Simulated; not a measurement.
A crystal relaxed with r2SCAN in a plane-wave code has space group R-3m:H (No. 166) and a = 4.555 Å, c = 23.817 Å.

```csv
atom,site,x,y,z
Xx,3a,0.0000,0.0000,0.0000
Bi,3b,0.6667,0.3333,0.8333
Te,6c,0.0000,0.0000,0.7591
```

With r2SCAN the gap is 0.66 eV and direct, at Γ. The HSE06 gap is direct at Γ: 0.76 eV. The PBE gap is direct at Γ: 0.44 eV. Meshes: r2SCAN 6×6×6, HSE06 4×4×4, PBE 6×6×6.

**Question.** Which element is Xx?
A. Tl
B. Al
C. In
D. Ga

**Answer.** A. Xx is Tl: TlBiTe₂ (started from an entry of an open crystallographic database). Around Tl lie 6 Te at 3.43 Å; around Bi lie 6 Te at 3.17 Å; around Te lie 3 Bi at 3.17 Å and 3 Tl at 3.43 Å.

Calculated for a static, non-magnetic cell.

Spin-orbit coupling is left out; in compounds of Pb, Bi, Tl or Hg it can lower a gap by up to about 1 eV, split its edges or invert the bands.

Cost: 7 timed runs behind this (inputs of 4 atoms) took 12 s to 7.2 min of wall time each (median 53 s), on 2 threads (processor not recorded). Of these: PBE band structure, 18 s; HSE06 single point, 7.2 min. Each time covers all that its run computed. The program was a development build.
